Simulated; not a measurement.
¹¹⁹Sn Mössbauer parameters in ZrSnF6

Cell: a measured structure from the Crystallography Open Database (COD) whose atoms were relaxed with PBE, the cell held.

```
Zr Sn F
1.0
     6.61190    0.00000    0.00000
     0.00000    5.25030    0.00000
    -3.74101    0.00000    6.37641
Zr Sn F
2 2 12
Direct
  0.00000 0.51871 0.75000
  0.00000 0.48129 0.25000
  0.50000 0.97832 0.25000
  0.50000 0.02168 0.75000
  0.23636 0.80359 0.91440
  0.76364 0.80359 0.58560
  0.76364 0.19641 0.08560
  0.23636 0.19641 0.41440
  0.11547 0.31261 0.03272
  0.88453 0.31261 0.46728
  0.88453 0.68739 0.96728
  0.11547 0.68739 0.53272
  0.30194 0.32153 0.81042
  0.69806 0.32153 0.68958
  0.69806 0.67847 0.18958
  0.30194 0.67847 0.31042
```

Atom numbers follow the list; atoms alike are taken as one site, whose name carries the number of the first.

Method: Kohn–Sham DFT, PBE, plane waves and PAW, scalar-relativistic, 420 eV cutoff, Γ-centred 4×4×4 k-points, Fermi–Dirac smearing 0.02 eV.

Isomer shifts (against SnO₂) follow from the electron density at the nucleus, δ = α(ρ − ρ₀), with α = 0.099 mm s⁻¹ a₀³ and ρ₀ = 183191.44 a₀⁻³ from a line fitted to 8 measured compounds at this level of theory (rms miss 0.12 mm/s). ΔE_Q = ½eQV_zz(1 + η²/3)^½ with Q = -0.132 b for the 23.9 keV state.

(1) Give the isomer shift and quadrupole splitting of each Sn site.

## Answers

(1) 

```
site  atoms                                  first shell  ρ − ρ₀ (a₀⁻³)  δ (mm/s)  ΔE_Q (mm/s)     η
  Sn   3, 4  4 F at 2.23–2.38 Å; also 6 F at 2.82–3.35 Å           43.6      4.30         0.69  0.34
```



Without spin–orbit coupling (the program notes it for Sn) the gradients can shift by some per cent, and by up to a factor of two, as the program warns. Shifts outside the range of the fitted compounds (-0.5 to 3.2 mm/s for Sn) are extrapolations.

Time and hardware: the run behind this (16 atoms in its input) needed 62 s of wall time on one thread of AMD EPYC 9R45 (Zen 5), with a peak memory of 0.83 GiB. The command was `dft run input.yaml --threads 1 --pin off --max-ram 3072MiB --backend cpu --events-out ev --progress --plain --runs-dir out`. The host was shared with other jobs. The program was a development build.
